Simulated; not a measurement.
**Ca4Sb2O: what a change of hamiltonian.xc does**

Computed with a plane-wave PAW code (scalar-relativistic, PAW set soft_2): PBE, no spin polarisation, 420 eV cutoff, k-mesh 8×8×8. These are the settings of the reference run.

Cell:

```
Ca Sb O
1.0
    -2.35135    2.35135    8.18787
     2.35135   -2.35135    8.18787
     2.35135    2.35135   -8.18787
Ca Sb O
4 2 1
Direct
  0.00000 0.50000 0.50000
  0.50000 0.00000 0.50000
  0.83461 0.83461 0.00000
  0.16539 0.16539 0.00000
  0.63953 0.63953 0.00000
  0.36047 0.36047 0.00000
  0.00000 0.00000 0.00000
```

The reference run of this cell is solved again as a single point with these keys changed:

| key | reference run | changed run |
| --- | --- | --- |
| hamiltonian.xc | pbe | pbesol |

Q: How far do the results move?

A: 

```
            quantity  reference run  changed run
      pressure (GPa)            0.0         -2.1
largest force (eV/Å)           0.01         0.08
gap on the mesh (eV)           0.92         0.89
```

The Hamiltonian isn't the same, so energies aren't compared. It took 7 iterations from the trained starting density.

Caveats: a single point, atoms not relaxed again; semilocal functionals make gaps too small and can close them.

Timing: of two timed runs behind this (inputs of 7 atoms), the shorter needed 3.6 s of wall time and the longer 14 s, on 8 threads of Arm Neoverse V2. Of these: PBE cell relaxation, 14 s. The hosts were shared, so the times are rough. The program was a development build.
